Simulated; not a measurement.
# LiTaO₃: computed properties

Computed with DFT r2SCAN, scalar-relativistic, plane waves, PAW.

Plane waves to 500 eV, a k mesh through Γ of 6×6×6 on the computed 10-atom cell and Gaussian smearing (0.02 eV); no spin polarisation.

The structure is relaxed at this level of theory with its symmetry kept.

```cif
data_structure
_symmetry_space_group_name_H-M 'R3c:H'
_symmetry_Int_Tables_number 161
_cell_length_a 5.1366
_cell_length_b 5.1366
_cell_length_c 13.8024
_cell_angle_alpha 90.000
_cell_angle_beta 90.000
_cell_angle_gamma 120.000
_cell_volume 315.39
loop_
_atom_site_label
_atom_site_type_symbol
_atom_site_symmetry_multiplicity
_atom_site_Wyckoff_symbol
_atom_site_fract_x
_atom_site_fract_y
_atom_site_fract_z
_atom_site_occupancy
Li1 Li 6 a 0.66667 0.33333 0.04998 1
Ta1 Ta 6 a 0.66667 0.33333 0.33305 1
O1 O 18 b 0.01034 0.38054 0.26418 1
```

Question: Formation energy from the elements' standard states (uncorrected)?

Answer: -2.946 eV/atom.

Question: Generalised Kohn–Sham band gap?

Answer: 4.35 eV, indirect from (0.146, 0.146, 0.177) to Γ.

Question: Löwdin character of the top 1 eV of the valence band?

Answer: O 2p 95 %.

Question: Löwdin character of the lowest 1 eV of the conduction band?

Answer: Ta 5d 80 %, O 2p 16 %.

Question: Electron masses at the edge by Cartesian direction of the computed cell, whose vectors are (2.568, 1.483, 4.601), (-2.568, 1.483, 4.601), (0.000, -2.966, 4.601) Å (m_e; degenerate bands sorted by energy; no spin-orbit coupling)?

Answer: x: 3.0, 1.2; y: 3.0, 1.2; z: 0.64, 0.64.

Question: Hole masses at the edge by Cartesian direction of the computed cell, whose vectors are (2.568, 1.483, 4.601), (-2.568, 1.483, 4.601), (0.000, -2.966, 4.601) Å (m_e; degenerate bands sorted by energy; no spin-orbit coupling)?

Answer: x: 27, 0.87; y: 1.4, 1.7; z: 2.5, 3.6.

Question: Bulk modulus?

Answer: 131 GPa.

Question: Its pressure derivative?

Answer: 5.2.

Question: Bader charges (e)?

Answer: Li (2 in the cell) 0.91, Ta (2 in the cell) 3.04, O (6 in the cell) -1.32.

Spin-orbit coupling is left out, which matters for the bands of heavy elements.

Cost: 8 runs of about 19 core-minutes in all, on Intel Xeon Platinum 8223CL (Skylake/Cascade Lake) (shared hosts).